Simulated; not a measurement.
Debugging an equation of state with a fit of TiGa, space group P4/mmm (the DFT code, driven from Python).

`tiga_eos.py`:
```python
"""Bulk modulus of TiGa from an E(V) curve."""

import dft as az
from ase.eos import EquationOfState
from ase.units import GPa
import numpy as np

vectors0 = np.array([
    [2.796, 0.0, 0.0],
    [0.0, 2.796, 0.0],
    [0.0, 0.0, 3.9529],
])
sites = [
    ("Ti", (0.5, 0.5, 0.5)),
    ("Ga", (0.0, 0.0, 0.0)),
]


def build(cell):
    crystal = az.Crystal(lattice=az.Lattice.of(cell))
    for symbol, position in sites:
        crystal = crystal.atom(symbol, position)
    return crystal

# uniform scaling of the cell
volumes, energies, pressures = [], [], []
for scale in np.linspace(0.92, 1.08, 7):
    cell = vectors0 * scale ** (1 / 3)
    calc = build(cell).calculation()
    calc = calc.functional("PBE")
    calc = calc.basis(550)
    calc = calc.occupations(az.OccupationsMethod.METHFESSEL_PAXTON, width=0.1)
    calc = calc.kpoints(8, 8, 6)
    calc = calc.stress()
    report = calc.run().report
    volumes.append(abs(np.linalg.det(cell)) / len(sites))
    energies.append(report["energy"] / len(sites))
    pressures.append(np.trace(report["stress_gpa"]) / 3)
    print(f"V = {volumes[-1]:8.4f} A^3/atom  F = {energies[-1]:.5f} eV/atom  P = {pressures[-1]:8.3f} GPa")

eos = EquationOfState(volumes, energies, eos="birchmurnaghan")
v0, e0, bulk = eos.fit()
print(f"V0 = {v0:.4f} A^3/atom, E0 = {e0:.5f} eV/atom, B = {bulk / GPa:.1f} GPa")
```

Running `python tiga_eos.py` prints:
```text
Traceback (most recent call last):
  File "tiga_eos.py", line 37, in <module>
    energies.append(report["energy"] / len(sites))
                    ~~~~~~^^^^^^^^^^
KeyError: 'energy'
```

Why does it end like this?

The fault: the report has no such key (the free energy stands under free_energy_ev). The correction:

```diff
--- before
+++ after
@@ -36,3 +36,3 @@
     volumes.append(abs(np.linalg.det(cell)) / len(sites))
-    energies.append(report["energy"] / len(sites))
+    energies.append(report["free_energy_ev"] / len(sites))
     pressures.append(np.trace(report["stress_gpa"]) / 3)
```

The mended script runs so:

```console
$ python tiga_eos.py
V =  14.2150 A^3/atom  F = -3141.74302 eV/atom  P =   14.891 GPa
V =  14.6271 A^3/atom  F = -3141.77508 eV/atom  P =   10.187 GPa
V =  15.0391 A^3/atom  F = -3141.79589 eV/atom  P =    6.058 GPa
V =  15.4511 A^3/atom  F = -3141.80666 eV/atom  P =    2.409 GPa
V =  15.8632 A^3/atom  F = -3141.80868 eV/atom  P =   -0.766 GPa
V =  16.2752 A^3/atom  F = -3141.80308 eV/atom  P =   -3.530 GPa
V =  16.6872 A^3/atom  F = -3141.79083 eV/atom  P =   -5.937 GPa
V0 = 15.7604 A^3/atom, E0 = -3141.80893 eV/atom, B = 117.3 GPa
```

Reading the output:
- Total energies depend on the potentials; only differences at equal settings carry meaning.
- The run is spin-unpolarised.
- Shape and fractional positions are held along the curve, so the bulk modulus is an upper value where they are free to relax.
- The mesh is modest for a metal, so energies can be off by several to tens of meV an atom and pressures by half a GPa or more; differences at equal mesh fare better.
- Pressure is positive in compression.
- The structure comes from a database of computed cells and needn't be a stable or known phase.
- Cost: of the order of 13 core-seconds.

(Lines on the test bed's own set-up are left out of the output.)
